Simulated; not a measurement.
Pb₃GeO₅ (Cmm2) from a database of computed structures: a single-point calculation (HSE06). The cell was relaxed beforehand with r2SCAN+rVV10.

input.yaml:
```yaml
crystal:
  lattice:
    - [3.7147720003, -3.7766670356, 0.0]
    - [3.7147720003, 3.7766670356, 0.0]
    - [0.0, 0.0, 5.4390517794]
  atoms:
    - { symbol: Ge, position: [0.0, 0.0, 0.4828073526] }
    - { symbol: Pb, position: [0.5, 0.5, 0.4530311273] }
    - { symbol: Pb, position: [0.5, 0.0, 0.9779494263] }
    - { symbol: Pb, position: [0.0, 0.5, 0.9779494263] }
    - { symbol: O, position: [0.8131419129, 0.1868580871, 0.2899001119] }
    - { symbol: O, position: [0.8089545152, 0.8089545152, 0.6723773217] }
    - { symbol: O, position: [0.1910454848, 0.1910454848, 0.6723773217] }
    - { symbol: O, position: [0.1868580871, 0.8131419129, 0.2899001119] }
    - { symbol: O, position: [0.5, 0.5, 0.0336268006] }
kpoints:
  mp_grid: { grid: [4, 4, 4] }
  band_path:
    path:
      - [0.0, 0.0, 0.0]
      - [0.5, -0.5, 0.0]
      - [0.5081272511, -0.4918727489, 0.0]
      - [0.4918727489, 0.4918727489, 0.0]
      - [0.0, 0.0, -0.5]
      - [0.4918727489, 0.4918727489, -0.5]
      - [0.5081272511, -0.4918727489, -0.5]
      - [0.5, -0.5, -0.5]
      - [0.5, 0.0, 0.0]
    npoints: 1
hamiltonian:
  xc: hse06
scf:
  occupations: { method: fixed }
  n_extra_bands: 6
output:
  forces: true
  stress: true
  eigenvalues: true
  write_density: true
  write_potential: true
  elf: true
  volumetric_format: npy
```

Command: `dft run input.yaml --threads 4 --pin off --max-ram 6451MiB --backend cpu --events-out ev --progress --plain --runs-dir out`.

Task: What wall time did it need on 4 threads of Intel(R) Xeon(R) Processor @ 2.50GHz (Skylake/Cascade Lake), on a shared host, and what peak of host memory did it reach?

Result: About 9 min, with a peak of 3.8 GiB.

Abridged output:
```
scf.n_extra_bands = 6 over 43 filled bands (N_el = 86.0): the run solves 49 bands
Functional definition: HSE06
Crystal: 9 atoms, lattice volume = 152.614 Å³
Basis set: ecut = 420 eV, 2975 PW (Γ)
Symmetry: 4 space group operations
Space group: Cmm2 (ITA 35)
k-points: 21 of 64 (time reversal used)
[warm-up without exact exchange]
SCF iter   1: HF=-42849.972070 eV  Δρ=3.44e-3  dr2=2.24e-2
SCF iter   2: HF=-42849.979876 eV  Δρ=5.29e-3  dr2=4.45e-2
SCF iter   3: HF=-42849.972444 eV  Δρ=9.80e-4  dr2=1.47e-3
SCF iter   4: HF=-42849.972577 eV  Δρ=5.99e-4  dr2=4.82e-4
SCF iter   5: HF=-42849.972601 eV  Δρ=1.47e-4  dr2=2.57e-5
SCF 1 stopped early in 5 iterations: F = -42849.972598 eV  dr2 = 2.57e-5
[exact exchange on]
Exchange kernel: α = 0.2500, screened, ω = 0.2079 Å⁻¹, Wigner–Seitz truncation, v(0) = 1046.1829 eV·Å³, q-mesh 4×4×4
SCF iter   1: HF=-42859.867243 eV  Δρ=1.04e-2  dr2=1.78e-1
preconditioner: auto → none  [insulator: Δε(μ)=2.686 eV  ℏωp=27.9 eV]
SCF iter   2: HF=-42859.821324 eV  Δρ=7.98e-3  dr2=7.20e-2
SCF iter   3: HF=-42859.809202 eV  Δρ=3.01e-3  dr2=2.12e-2
SCF iter   4: HF=-42859.846715 eV  Δρ=2.74e-3  dr2=1.40e-2
SCF iter   5: HF=-42859.843173 eV  Δρ=1.11e-3  dr2=2.56e-3
SCF iter   6: HF=-42859.842563 eV  Δρ=3.10e-4  dr2=2.64e-4
SCF iter   7: HF=-42859.843542 eV  Δρ=5.52e-4  dr2=4.55e-4
SCF iter   8: HF=-42859.843443 eV  Δρ=8.93e-5  dr2=1.71e-5
SCF 2 stopped early in 8 iterations: F = -42859.843435 eV  dr2 = 1.71e-5
hybrid outer 1: dexx = +4.290e-2 eV, tail = 1.70e-4 eV
SCF iter   1: HF=-42859.842593 eV  Δρ=1.29e-4  dr2=2.34e-5
SCF iter   2: HF=-42859.842594 eV  Δρ=3.25e-5  dr2=1.73e-6
SCF iter   3: HF=-42859.842596 eV  Δρ=2.48e-5  dr2=8.60e-7
SCF iter   4: HF=-42859.842596 eV  Δρ=8.78e-6  dr2=5.42e-8
SCF iter   5: HF=-42859.842596 eV  Δρ=4.50e-6  dr2=3.79e-8
SCF iter   6: HF=-42859.842596 eV  Δρ=9.73e-7  dr2=1.52e-9
SCF 3 converged in 6 iterations: F = -42859.842596 eV  dr2 = 1.52e-9
hybrid outer 2: dexx = +2.396e-6 eV, tail = 4.71e-8 eV, Δε = 4.02e-3 eV, ΔF = 1.45e-2 eV/Å
SCF iter   1: HF=-42859.842596 eV  Δρ=2.21e-6  dr2=3.92e-9
SCF iter   2: HF=-42859.842596 eV  Δρ=4.20e-7  dr2=3.15e-10
SCF 4 converged in 2 iterations: F = -42859.842596 eV  dr2 = 3.15e-10
hybrid outer 3: dexx = +1.040e-9 eV, tail = 6.91e-10 eV, Δε = 6.88e-5 eV, ΔF = 2.49e-4 eV/Å
hybrid SCF converged: 3 outer / 16 inner (+5 warm-up)
Free energy (F): -42859.842596 eV
Fermi energy:    7.785173 eV
--- Forces (eV/Å), atoms counted from 1 ---
  atom   1  Ge      0.00000      0.00000    -0.00441
  atom   2  Pb      0.00000      0.00000    -0.16230
  atom   3  Pb      0.00000      0.00000      0.02356
  atom   4  Pb      0.00000      0.00000      0.02356
  atom   5  O       0.00000    -0.11234      0.08308
  atom   6  O       0.13321      0.00000    -0.08333
  atom   7  O     -0.13321      0.00000    -0.08333
  atom   8  O       0.00000      0.11234      0.08308
  atom   9  O       0.00000      0.00000      0.12011
--- Stress (GPa, compression-positive) ---
        1.474629       0.000000       0.000000
        0.000000       1.357953       0.000000
        0.000000       0.000000       1.181374
  P = ⅓ Tr σ = 1.3380 GPa (13.380 kbar)
```

bands.tsv, columns around the gap (it counts bands from 0):
```tsv
# k_distance	band_38	band_39	band_40	band_41	band_42	band_43	band_44	band_45	band_46
# fermi_ev = 7.785173
# [0, 0, 0] at k_distance = 0.000000
# [0.5, -0.5, 0] at k_distance = 0.831843
# [0.5081272511, -0.4918727489, 0] at k_distance = 0.845589
# [0.4918727489, 0.4918727489, 0] at k_distance = 2.012392
# [0, 0, -0.5] at k_distance = 3.025196
# [0.4918727489, 0.4918727489, -0.5] at k_distance = 3.857152
# [0.5081272511, -0.4918727489, -0.5] at k_distance = 5.023955
# [0.5, -0.5, -0.5] at k_distance = 5.037702
# [0.5, 0, 0] at k_distance = 5.865600
# levels_relative_to = fermi_ev
0.000	-2.499	-2.393	-2.116	-1.516	-1.072	3.557	3.711	3.962	6.742
0.832	-1.823	-1.813	-1.685	-0.124	-0.045	2.664	3.973	4.892	5.092
0.846	-1.828	-1.806	-1.685	-0.125	-0.046	2.665	3.975	4.893	5.091
2.012	-1.828	-1.806	-1.685	-0.125	-0.046	2.665	3.975	4.893	5.091
3.025	-2.070	-1.859	-1.359	-0.699	-0.270	3.340	4.166	4.795	5.190
3.857	-2.774	-2.746	-0.610	-0.505	-0.272	2.608	3.837	4.041	4.260
5.024	-2.774	-2.746	-0.610	-0.505	-0.272	2.608	3.837	4.041	4.260
5.038	-2.777	-2.748	-0.607	-0.507	-0.271	2.606	3.836	4.041	4.262
5.866	-1.999	-1.959	-1.249	-0.430	-0.215	3.375	4.489	4.560	4.642
```
In order the rows are Γ, Y, C₀, Σ₀, Z, A₀, E₀, T, S.

Planar averages along the third cell vector, from rho_z.tsv and v_z.tsv (valence density with its augmentation; electrostatic potential energy of an electron, of which only differences have a meaning):
```
z (Å)  ρ (e/Å³)  v_es (eV)
 0.00     0.988      -0.55
 0.27     0.774       0.27
 0.41     0.607       1.69
 0.68     0.330       6.20
 0.95     0.258       9.29
 1.09     0.303       8.79
 1.36     0.490       6.87
 1.63     0.596       4.60
 1.90     0.566       3.03
 2.04     0.561       2.83
 2.31     0.747       3.05
 2.58     1.081       2.81
 2.72     0.993       2.99
 2.99     0.533       4.07
 3.26     0.447       4.96
 3.40     0.499       5.57
 3.67     0.553       6.48
 3.94     0.420       7.83
 4.22     0.245       9.15
 4.35     0.215       8.95
 4.62     0.295       5.57
 4.90     0.551       2.48
 5.03     0.716       1.34
 5.30     0.972      -0.23
```

HSE06 gives an indirect gap of 2.61 eV, from R to T; the least direct gap is 2.71 eV at Y. The mean pressure at these positions is +1.3 GPa, compression counted positive. The stress of a hybrid is loosely converged here. The largest force is 0.16 eV/Å.

(Simulation; spin polarisation is off.)

Spin-orbit coupling is left out; in compounds of Pb, Bi, Tl or Hg it can lower a gap by up to about 1 eV, split its edges or invert the bands.

The meshes of the hybrids are coarse, so their gaps aren't converged to the digits shown.
